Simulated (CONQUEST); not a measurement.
Ge:

```xyz
4
Lattice="4.0007 0.0000 0.0000 0.0000 4.0007 0.0000 0.0000 0.0000 5.6578" Properties=species:S:1:pos:R:3 pbc="T T T"
Ge    0.0000    2.0003    1.4145
Ge    2.0003    0.0000    4.2434
Ge    0.0000    0.0000    2.8289
Ge    2.0003    2.0003    0.0000
```

Base run:

| Quantity | Value |
| --- | --- |
| Program | CONQUEST 1.3 |
| Functional | PBE |
| Potentials or basis | PseudoDojo NC PBE, SZP, grid cutoff 120 Ha |
| k mesh | 7 × 7 × 5 |
| Occupations | fermi-dirac, width 0.05 eV |
| Spin | no spin polarisation |

Its results: band gap on the k mesh 0.33 eV; pressure 8.2 GPa.

Question: The run is repeated on the same cell with these changes: potentials or basis from PseudoDojo NC PBE, SZP, grid cutoff 120 Ha to PseudoDojo NC PBE, DZ, grid cutoff 120 Ha. What comes out?

Answer: Band gap on the k mesh none (metal or under the smearing width); pressure 4.4 GPa.

Caveats: the atomic basis is small; the basis of atomic orbitals isn't converged, which shifts pressures, moduli and gaps; the run breaks the cell's symmetry a little; an odd mesh through Γ misses points on the zone boundary, where band edges often lie (some runs); the box holds several primitive cells, so bands are folded and the points are those of the box's own zone (some runs).

Of two timed runs behind this (PBE single point), the shorter needed 20 s of wall time and the longer 29 s, on one thread of Intel Xeon 6975P-C (Granite Rapids) or Intel Xeon Platinum 8559C (Emerald Rapids). Launch command: `Conquest`. The hosts were shared with other jobs, which can slow a run.
